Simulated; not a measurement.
CrSe₂ (C2/m); volume scaled by 0.94.

```
Cr Se
1.0
     2.93500   -1.69359    0.00000
     2.93500    1.69359    0.00000
    -0.93423    0.00000   11.49803
Cr Se
1 2
Direct
  0.00000 0.00000 0.00000
  0.68673 0.68673 0.12705
  0.31327 0.31327 0.87295
```

The reference geometry is a structure from the Materials Project; nothing is relaxed.

Settings: LDA, 11×11×3 k mesh, Fermi–Dirac smearing of 0.1 eV. PAW means the program on its default frozen-core files. Site moments are integrated in spheres about the atoms. Start moments (μB): Cr1 3.

Iteration by iteration:

```
iteration  Harris–Foulkes energy less the last (meV)  density residual (eV)  M (μB)  ∫|m| (μB)
        1                                  -2482.925                1.9e+01  1.8365     2.0066
        2                                  -1032.299                1.1e+01  1.9365     2.2214
        3                                   -612.454                7.0e+00  1.9218     2.2531
        4                                     14.094                9.5e-02  1.9442     2.4058
        5                                      2.524                2.7e-02  2.0086     2.5186
        6                                     -0.781                1.9e-02  2.0524     2.5982
        7                                     -0.844                6.3e-03  2.0836     2.6751
        8                                     -0.048                2.0e-04  2.0804     2.6723
        9                                     -0.002                1.4e-05  2.0799     2.6722
       10                                      0.000                7.3e-07  2.0799     2.6728
       11                                      0.000                1.5e-08  2.0799     2.6731
       12                                      0.000                4.6e-10  2.0799     2.6731
```

Site moments (μB): Cr1 2.12, Se2 -0.10, Se3 -0.10. Cell moment 2.08 μB.

The PAW files were made with PBE; the program remakes their cores once for the run's functional and then keeps them frozen. The runs typed with the search for lower states off end where their start leads. These are results for the start and cell typed. The real compound can order otherwise, in a larger cell, or not at all, since semilocal functionals at zero temperature often overstate magnetism.

Run time: the run behind this (3 atoms in its input) took 21 s of wall time on 2 threads of Intel Xeon Platinum 8488C (Sapphire Rapids), with a peak memory of 0.77 GiB. Launch command: `dft run input.yaml --threads 2 --pin off --max-ram 6144MiB --backend cpu --events-out ev --progress --plain --runs-dir out`. The host was shared, and the program was a development build.
